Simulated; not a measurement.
**MgAu: a vibration from a frozen displacement**

All numbers below come from DFT PBEsol, scalar-relativistic, plane waves, PAW. Cutoff 420 eV, Γ-centred 14×14×14 k-points, Gaussian smearing of 0.15 eV. Spin–orbit coupling is left out, which matters for the heavy elements here. No spin polarisation. Energies are free energies at this smearing, counted from the undisturbed cell; pressure is positive in compression.

The starting cell (as given, not relaxed at this level; it stands at -0.1 GPa, and it needn't be the usual structure):

```xyz
2
Lattice="3.2590 0.0000 0.0000 0.0000 3.2590 0.0000 0.0000 0.0000 3.2590" Properties=species:S:1:pos:R:3 pbc="T T T"
Mg    1.6295    1.6295    1.6295
Au    0.0000    0.0000    0.0000
```

Every Au atom is moved by x along the Cartesian unit vector (-0.577, -0.577, -0.577); the cell and all other atoms stay fixed. The cell's volume is 34.61 Å³; the moved atoms weigh 196.967 u together and the others 24.305 u. Some rows repeat others by symmetry and weren't run.

```csv
x (Å),ΔE (meV/cell),total force on the moved atoms along the move (eV/Å),pressure (GPa)
-0.1000,16.84,0.3409,0.2633
-0.0875,12.86,0.2965,0.1896
-0.0750,9.43,0.2531,0.1259
-0.0625,6.53,0.2101,0.0720
-0.0500,4.17,0.1675,0.0280
-0.0375,2.34,0.1252,-0.0062
-0.0250,1.04,0.0833,-0.0306
-0.0125,0.26,0.0416,-0.0452
0.0000,0.00,0.0000,-0.0501
0.0125,0.26,-0.0416,-0.0452
0.0250,1.04,-0.0833,-0.0306
0.0375,2.34,-0.1252,-0.0062
0.0500,4.17,-0.1675,0.0280
0.0625,6.53,-0.2101,0.0720
0.0750,9.43,-0.2531,0.1259
0.0875,12.86,-0.2965,0.1896
0.1000,16.84,-0.3409,0.2633
```

What frequency belongs to this motion?

The force constant is k = −dF/dx = 3.326 eV/Å², from the parabola through x = -0.0125, 0 and 0.0125. In every cell the moved atoms swing against the rest, so the mass is μ = m₁m₂/(m₁ + m₂) = 21.635 u, and ν̃ = 521.5 cm⁻¹ × √(|k|/μ) = 204 cm⁻¹. To first order in x, and within 1 %, the force on every atom lies along the move and, within each of the two groups, in proportion to the atom's mass, so this is itself a mode at the zone centre of this cell.

How far does the harmonic law reach?

At x = -0.100 Å, kx²/2 = 16.63 meV against the computed 16.84 meV (+1.3 %): the well is still close to harmonic there.

In a metal these slopes depend on the k mesh and the smearing.

Time and hardware: 9 of the runs behind this (PBEsol single point; inputs of 2 atoms) took 4 to 17 s of wall time each (median 11 s), on one thread of Arm Neoverse V2. Launch command: `dft run input.yaml --threads 1 --pin off --max-ram 2560MiB --backend cpu --events-out ev --progress --plain --runs-dir out`. The hosts were shared with other jobs. The program was a development build.
